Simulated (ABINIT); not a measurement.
# Rh (Fm-3m) in ABINIT: further runs, part 2 of 2

ABINIT 10.8.3 (patched build). The steps go on from the part before.

**4. Positron lifetime, PBE**

Input file run.abi:

```
# Datasets
ndtset 2

# Pseudopotentials
pp_dirpath "./"
pseudos "Rh.GGA_PBE-JTH.xml"

# Structure
acell 2.6839652093 2.6839652093 2.6839652093 Angstrom
rprim
     0.0000000000     0.7071067812     0.7071067812
     0.7071067812     0.0000000000     0.7071067812
     0.7071067812     0.7071067812     0.0000000000
ntypat 1
znucl 45
natom 1
typat 1
xred
            0.0            0.0            0.0

# Plane-wave basis
ecut 353.748021 eV
pawecutdg 26.0

# Exchange and correlation
ixc 11

# SCF cycle
nstep 80

# Output
iomode 3
prteig 0
prtebands 0
prtwf 0

# Dataset 1: electrons
kptopt1 1
ngkpt1 8 8 8
nshiftk1 1
shiftk1 0.0 0.0 0.0
nband1 13
occopt1 6
tsmear1 0.1 eV
tolvrs1 1.0e-10
prtden1 1

# Dataset 2: positron in the electrons' density
positron2 1
ixcpositron2 3
getden2 1
kptopt2 0
nkpt2 1
kpt2 0.0 0.0 0.0
nband2 1
occopt2 2
occ2 1.0
posocc2 1.0
toldfe2 1.0e-7
nline2 10
nnsclo2 2
optforces2 0
optstress2 0
prtden2 0
```

Potentials or basis: JTH PAW PBE v2.0.

Command:

```sh
> abinit run.abi > log 2>&1
```

run.abo:

```text
.Version 10.8.3 of ABINIT
 DATASET    1 : space group Fm -3 m (#225); Bravais cF (face-center cubic)
================================================================================
 Values of the parameters that define the memory need for DATASET  1.
     intxc =       0    ionmov =       0      iscf =      17    lmnmax =      18
     lnmax =       6     mgfft =      18  mpssoang =       3    mqgrid =    3001
     natom =       1  nloc_mem =       2    nspden =       1   nspinor =       1
    nsppol =       1      nsym =      48    n1xccc =       1    ntypat =       1
    occopt =       6   xclevel =       2
       mpw =         212          nfft =        5832          nkpt =          29
 PAW method is used; the additional fine FFT grid is defined by:
   mgfftf=        24    nfftf =     13824
================================================================================
================================================================================

 DATASET    2 : space group Fm -3 m (#225); Bravais cF (face-center cubic)
================================================================================
 Values of the parameters that define the memory need for DATASET  2.
     intxc =       0    ionmov =       0      iscf =      17    lmnmax =      18
     lnmax =       6     mgfft =      18  mpssoang =       3    mqgrid =    3001
     natom =       1  nloc_mem =       2    nspden =       1   nspinor =       1
    nsppol =       1      nsym =      48    n1xccc =       1    ntypat =       1
    occopt =       2   xclevel =       2
       mpw =          91          nfft =        5832          nkpt =           1
 PAW method is used; the additional fine FFT grid is defined by:
   mgfftf=        24    nfftf =     13824
================================================================================
================================================================================

--------------------------------------------------------------------------------
------------- Echo of variables that govern the present computation ------------
--------------------------------------------------------------------------------
 -outvars: echo values of preprocessed input variables --------
            acell      5.0719591770E+00  5.0719591770E+00  5.0719591770E+00 Bohr
              amu      1.02905500E+02
             ecut      1.30000000E+01 Hartree
           getden1          0
           getden2          1
              ixc          11
      ixcpositron1          1
      ixcpositron2          3
           jdtset        1    2
           kptopt1          1
           kptopt2          0
         kptrlatt        8    0    0      0    8    0      0    0    8
[... 386 lines left out ...]
   Plane-wave contribution to ann.rate with IPM (ns-1) =  9.36684633E+00
   Plane-wave core contrb. to ann.rate with IPM (ns-1) =  1.03720200E-05

      (*) IPM=Independent particle Model

================================================================================

 ----iterations are completed or convergence reached----

 Mean square residual over all n,k,spin=   32.275E-24; max=  32.275E-24
 reduced coordinates (array xred) for    1 atoms
       0.000000000000      0.000000000000      0.000000000000
 rms dE/dt=  0.0000E+00; max dE/dt=  0.0000E+00; dE/dt below (all hartree)
    1       0.000000000000      0.000000000000      0.000000000000

 cartesian coordinates (angstrom) at end:
    1      0.00000000000000     0.00000000000000     0.00000000000000
 length scales=  5.071959177042  5.071959177042  5.071959177042 bohr
              =  2.683965209300  2.683965209300  2.683965209300 angstroms
 Fermi (or HOMO) energy (hartree) =  -0.69975   Average Vxc (hartree)=  -0.35418
 Eigenvalues (hartree) for nkpt=   1  k points:
 kpt#   1, nband=  1, wtk=  1.00000, kpt=  0.0000  0.0000  0.0000 (reduced coord)
  -0.69975

--- !EnergyTerms
iteration_state     : {dtset: 2, }
comment             : Components of total free energy in Hartree
kinetic             :  1.15173946641856E-01
local_psp           : -1.12582142177604E+00
PAW spherical_terms :  3.79172173904804E-03
positronic          : -1.00685575339513E+00
electronic          : -1.11417460128743E+02
electron_positron_interaction:  3.07113600232778E-01
total_energy        : -1.12117202281906E+02
total_energy_eV     : -3.05086449611171E+03
...

--- !EnergyTermsDC
iteration_state     : {dtset: 2, }
comment             : '"Double-counting" decomposition of free energy'
band_energy         : -6.99751250330601E-01
PAW spherical_terms :  0.00000000000000E+00
electron_positron_dc: -3.07111730091289E-01
positronic          : -1.00686298042188E+00
electronic          : -1.11417460128743E+02
electron_positron_interaction:  3.07113600232778E-01
total_energy_dc     : -1.12117209508932E+02
total_energy_dc_eV  : -3.05086469276913E+03
...

== END DATASET(S) ==============================================================
================================================================================

 -outvars: echo values of variables after computation  --------
            acell      5.0719591770E+00  5.0719591770E+00  5.0719591770E+00 Bohr
           etotal1    -1.1141746013E+02
           etotal2    -1.1211720951E+02
            fcart1    -0.0000000000E+00 -0.0000000000E+00 -0.0000000000E+00
            fcart2     9.9999999999E+99  9.9999999999E+99  9.9999999999E+99
            rprim      0.0000000000E+00  7.0710678120E-01  7.0710678120E-01
                       7.0710678120E-01  0.0000000000E+00  7.0710678120E-01
                       7.0710678120E-01  7.0710678120E-01  0.0000000000E+00
           strten1    -2.3705641878E-04 -2.3705641878E-04 -2.3705641878E-04
                       0.0000000000E+00  0.0000000000E+00  0.0000000000E+00
           strten2     9.9999999999E+99  9.9999999999E+99  9.9999999999E+99
                       9.9999999999E+99  9.9999999999E+99  9.9999999999E+99
 Calculation completed.
```

Results:

```
Free energy                                               : -3031.8235 eV
Pressure                                                  : 7.0 GPa
Band gap on the k mesh                                    : none (metal or under the smearing width)
Positron lifetime, one positron a cell                    : 111 ps
Positron lifetime, core in the independent-particle model : 102 ps
Positron lifetime                                         : 102 ps
```

Caveat: the PAW basis is incomplete for the positron.
